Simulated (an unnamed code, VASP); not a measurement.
# Two plane-wave programs on NiH

```
Ni H
1.0
     0.00000    1.81743    1.81743
     1.81743    0.00000    1.81743
     1.81743    1.81743    0.00000
Ni H
1 1
Direct
  0.00000 0.00000 0.00000
  0.50000 0.50000 0.50000
```

Alike in both runs: functional LDA; k mesh 20 × 20 × 20; occupations gaussian, width 0.1 eV; no spin polarisation.

The unnamed code relaxed the structure, and its values are those at the end. VASP's run is a single point on that final structure, the one shown.

```csv
,VASP,unnamed code
version,VASP 6.6.1,unnamed code
potentials or method,"VASP PAW LDA potentials, release 64 (Ni, H)","scalar-relativistic, plane waves, PAW"
plane-wave cutoff (eV),520,420
valence electrons in the cell,11,19
```

|  | VASP | unnamed code | unnamed code less VASP |
| --- | --- | --- | --- |
| gap on the k mesh at the Fermi level (eV) | none | none | - |
| pressure (GPa) | 0.2 | 0.0 | -0.23 |

A gap of «none» marks a metal or a gap that the smearing closes. The two sets of potentials don't hold the same shells in valence.

Spin polarisation is off, so any magnetic state and its effect on volume and gap are missing.

How long it took:

- unnamed code: 20 s of wall time on 1 thread of an Intel Xeon Platinum 8488C (Sapphire Rapids), started by `dft run input.yaml --threads 1 --pin off --max-ram 2560MiB --backend cpu --events-out ev --progress --plain --runs-dir out`.

Each time is that of a single run on a host shared with other jobs, which can slow it. The unnamed code's time covers its whole relaxation, of 7 steps. The unnamed code was a development build. These times show the scale of the cost.
